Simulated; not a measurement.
# SCF convergence of LiMg2 against the mixing step

Method: DFT PBE, scalar-relativistic, plane waves, PAW.

```cif
data_structure
_symmetry_space_group_name_H-M 'P 1'
_symmetry_Int_Tables_number 1
_cell_length_a 5.6982
_cell_length_b 5.6982
_cell_length_c 3.4649
_cell_angle_alpha 107.576
_cell_angle_beta 107.576
_cell_angle_gamma 35.284
_cell_volume 61.64
loop_
_atom_site_label
_atom_site_type_symbol
_atom_site_fract_x
_atom_site_fract_y
_atom_site_fract_z
_atom_site_occupancy
Li1 Li 0.50000 0.50000 0.50000 1
Mg1 Mg 0.84132 0.84132 0.84114 1
Mg2 Mg 0.15868 0.15868 0.15886 1
```

| Item | Value |
| --- | --- |
| plane-wave cutoff | 420 eV |
| Γ-centred k-mesh | 12×12×12 |
| occupation rule | Gaussian smearing, 0.1 eV |
| spin treatment | unpolarised |

Each run starts from superposed atomic densities and uses the program's default quasi-Newton mixer with a history of 8 with its automatic preconditioner, at most 120 iterations and the default threshold on the density residual; only the mixing step differs.

```
mixing step iterations converged density residual (eV) at iterations 1, 3, 5
       0.02           8        yes                           0.45 0.069 0.00061
        0.1           7        yes                            0.45 0.06 9.9e-05
        0.4           7        yes                           0.45 0.019 2.2e-05
        0.6           7        yes                          0.45 0.0043 9.7e-06
        0.8           7        yes                           0.45 0.001 9.1e-06
```

Timing: 5 timed runs behind this (PBE single point; inputs of 3 atoms) took 3.9 to 4.4 s of wall time each (median 4 s), on 2 threads (processor not recorded). The program was a development build.
